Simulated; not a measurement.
**SrN2 under changes of volume**

One of the cells (15.226 Å³/atom); the others are scaled copies at fixed shape and fractional positions:

```
CELL_PARAMETERS angstrom
-1.90552 1.90552 3.14503
1.90552 -1.90552 3.14503
1.90552 1.90552 -3.14503
ATOMIC_POSITIONS crystal
Sr 0.00000 0.00000 0.00000
N 0.40071 0.40071 0.00000
N 0.59929 0.59929 0.00000
```

The cell comes from a database or a generator and needn't be the stable form of this composition.

```yaml
Program: an electronic-structure code
Functional: PBE
Potentials_or_basis: built-in PAW
Cutoff: "420 eV (not typed: the program's choice for these potentials)"
k_mesh: 10 × 10 × 10
Occupations: fermi-dirac, width 0.05 eV
Spin: no spin polarisation
```

| volume (Å³/atom) | energy over the lowest point (meV/atom) | pressure (GPa) | largest force (eV/Å) |
| --- | --- | --- | --- |
| 14.313 | ? | ? | ? |
| 14.617 | 12.85 | 5.8 | 1.019 |
| 14.922 | 4.29 | 3.3 | 0.534 |
| 15.226 | 0.14 | 1.1 | 0.081 |
| 15.531 | 0.00 | -0.9 | 0.342 |
| 15.835 | 3.46 | -2.7 | 0.738 |
| 16.140 | 10.18 | -4.3 | 1.107 |

Task: What does the run at 14.313 Å³/atom give?

Result: Energy over the lowest point 26.34 meV/atom; pressure 8.5 GPa; largest force 1.539 eV/Å.

Worked out: A Birch-Murnaghan fit of order 3 (a polynomial in V^(-2/3)) to the other rows has its minimum at 15.39 Å³/atom with B0 = V·E''(V) = 100 GPa and B' = 4.1 at fixed shape and positions, which overstates the stiffness. It gives 26.28 meV/atom at 14.313 Å³/atom, against the run's 26.34, and -dE/dV = 8.5 GPa, against 8.5.

Energies are extrapolated to zero smearing.

Caveats: forces of over 1 eV/Å show positions far from the minimum, so gaps and moduli don't describe the material at rest (some runs).

Cost: 7 timed runs behind this (PBE single point; inputs of 3 atoms) took 1.9 to 3.9 s of wall time each (median 2.2 s), on 2 threads of Intel Xeon at 2.7 GHz. Launch command: `dft run input.yaml --threads 2 --pin off --max-ram 5120MiB --backend cpu --events-out ev --progress --plain --runs-dir out`. The hosts were shared with other jobs. The program was a development build.
